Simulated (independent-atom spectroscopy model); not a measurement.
## Bi₂Ir: photoelectron survey

Material: Bi₂Ir, density 13.482 g/cm³ (from a DFT-relaxed cell). Peak areas are calculated for a homogeneous solid (computed cross sections, dipole angular factors, TPP-2M paths, tabulated binding energies of the elements, no chemical shifts). The TPP-2M gap parameter is set to 0, which shortens the paths if the solid is an insulator. Listed are full shells bound by more than 14 eV, with kinetic energy above 150 eV and area above 1 % of the strongest (a doublet is listed only if both partners pass the cuts on binding and kinetic energy, and then whole if its stronger partner passes 1 %); Auger lines and the 2s levels of N, O and F are left out, and shallow levels are bands in real solids.

Conditions: photon energy 1486.7 eV, 45° between source and analyser.

```
binding energy (eV)  assignment  relative intensity
               23.8    Bi 5d5/2                13.1
               26.9    Bi 5d3/2                 9.4
               48.0    Ir 5p3/2                 3.5
               60.8    Ir 4f7/2                29.3
               63.0    Ir 5p1/2                 1.5
               63.8    Ir 4f5/2                23.0
               92.6    Bi 5p3/2                 9.9
               95.2       Ir 5s                 1.5
              119.0    Bi 5p1/2                 3.7
              157.0    Bi 4f7/2               100.0
              159.3       Bi 5s                 3.6
              162.3    Bi 4f5/2                78.4
              296.3    Ir 4d5/2                35.2
              311.9    Ir 4d3/2                24.3
              440.1    Bi 4d5/2                80.5
              464.0    Bi 4d3/2                54.9
              495.8    Ir 4p3/2                15.6
              577.8    Ir 4p1/2                 5.5
              678.8    Bi 4p3/2                32.2
              691.1       Ir 4s                 4.2
              805.2    Bi 4p1/2                 9.2
              939.0       Bi 4s                 6.9
```

Question: How do the shares of the listed intensity compare with the atomic fractions?

Answer: Bi: 73.7 % of the intensity, 66.7 % of the atoms; Ir: 26.3 % of the intensity, 33.3 % of the atoms. Subshell cross sections and mean free paths differ from peak to peak.
